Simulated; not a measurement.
**RhGe (P2_13): equation of state**

One table from this session's results is given with a row withheld; the runs are named, their logs left out.

Method: DFT r²SCAN, scalar-relativistic, plane waves, PAW.

### Starting point

Symmetry: P2_13, No. 198, cubic system. Conventional cell: a = 4.906 Å, b = 4.906 Å, c = 4.906 Å, α = 90.00°, β = 90.00°, γ = 90.00°. Ge (site symmetry 3) is surrounded by 4 Rh at 2.41 to 2.47 Å. Rh (site symmetry 3) is surrounded by 4 Ge at 2.41 to 2.47 Å.

As a file:

```cif
data_structure
_symmetry_space_group_name_H-M 'P2_13'
_symmetry_Int_Tables_number 198
_cell_length_a 4.9057
_cell_length_b 4.9057
_cell_length_c 4.9057
_cell_angle_alpha 90.000
_cell_angle_beta 90.000
_cell_angle_gamma 90.000
_cell_volume 118.06
loop_
_atom_site_label
_atom_site_type_symbol
_atom_site_symmetry_multiplicity
_atom_site_Wyckoff_symbol
_atom_site_fract_x
_atom_site_fract_y
_atom_site_fract_z
_atom_site_occupancy
Ge1 Ge 4 a 0.16630 0.33370 0.66630 1
Rh1 Rh 4 a 0.88287 0.61713 0.38287 1
```

An earlier run at r²SCAN left this cell at 14.757 Å³/atom and 0.02 GPa (8×8×8 mesh).

Volume factors to run: 0.980, 1.020, 0.960, 1.040.

Set-up of the first run:

Input file input.yaml:

```yaml
crystal:
  lattice:
    - [4.8727265806, 0.0, 0.0]
    - [0.0, 4.8727265806, 0.0]
    - [0.0, 0.0, 4.8727265806]
  atoms:
    - { symbol: Ge, position: [0.1663016973, 0.3336983027, 0.6663016973] }
    - { symbol: Ge, position: [0.3336983027, 0.6663016973, 0.1663016973] }
    - { symbol: Ge, position: [0.6663016973, 0.1663016973, 0.3336983027] }
    - { symbol: Ge, position: [0.8336983027, 0.8336983027, 0.8336983027] }
    - { symbol: Rh, position: [0.8828700186, 0.6171299814, 0.3828700186] }
    - { symbol: Rh, position: [0.6171299814, 0.3828700186, 0.8828700186] }
    - { symbol: Rh, position: [0.3828700186, 0.8828700186, 0.6171299814] }
    - { symbol: Rh, position: [0.1171299814, 0.1171299814, 0.1171299814] }
basis:
  ecutwfc: 500
  ecutrho_ratio: 4
kpoints:
  mp_grid: { grid: [8, 8, 8] }
hamiltonian:
  xc: r2scan
scf:
  occupations: { method: gaussian, width: 0.05 }
output:
  forces: true
  stress: true
  eigenvalues: true
relax:
  f_tol: 0.01
  max_steps: 40
```

Run with:

```bash
> dft run input.yaml --threads 4 --pin off --max-ram 10240MiB --backend cpu --events-out ev --progress --plain --runs-dir out
```

Among the steps run: Scaling the volume by 0.980; At 1.020 of the relaxed volume; Scaling the volume by 0.960; Volume × 1.040.

One of the session's tables, all rows but one given; the rest of the session is left out.

It belongs to the step «Energy and pressure against volume». 

| volume (Å³/atom) | energy (meV/atom) | pressure (GPa) |
| --- | --- | --- |
| 14.167 | 7.09 | 3.96 |
| 14.462 | ? | ? |
| 14.757 | 0.00 | 0.02 |
| 15.052 | 1.74 | -1.87 |
| 15.347 | 6.81 | -3.63 |

Estimate the missing values for volume (Å³/atom) = 14.462.

Worked estimate for «energy (meV/atom)». A straight line through the neighbours (14.167, 7.09) and (14.757, 0.00) gives 7.09 + (0.00 − 7.09) × (14.462 − 14.167) / (14.757 − 14.167) = 3.54; a parabola fitted to 3 rows on both sides gives 1.78.

The run gave: energy (meV/atom): 1.74; pressure (GPa): 1.92. In «energy (meV/atom)» the line misses by +1.80 and the parabola by +0.04.

To keep in mind: Warnings in the runs' records: stress scf threshold loose.

Wall-clock times with 8 atoms in the input, where recorded: r2SCAN relaxation (4 runs), 1.9 to 2.7 min each; r2SCAN single point, 2.7 min. They ran on 4 threads of Arm Neoverse V1. The times give a sense of scale, and aren't a controlled comparison. The hosts were shared with other jobs. The program was a development build.
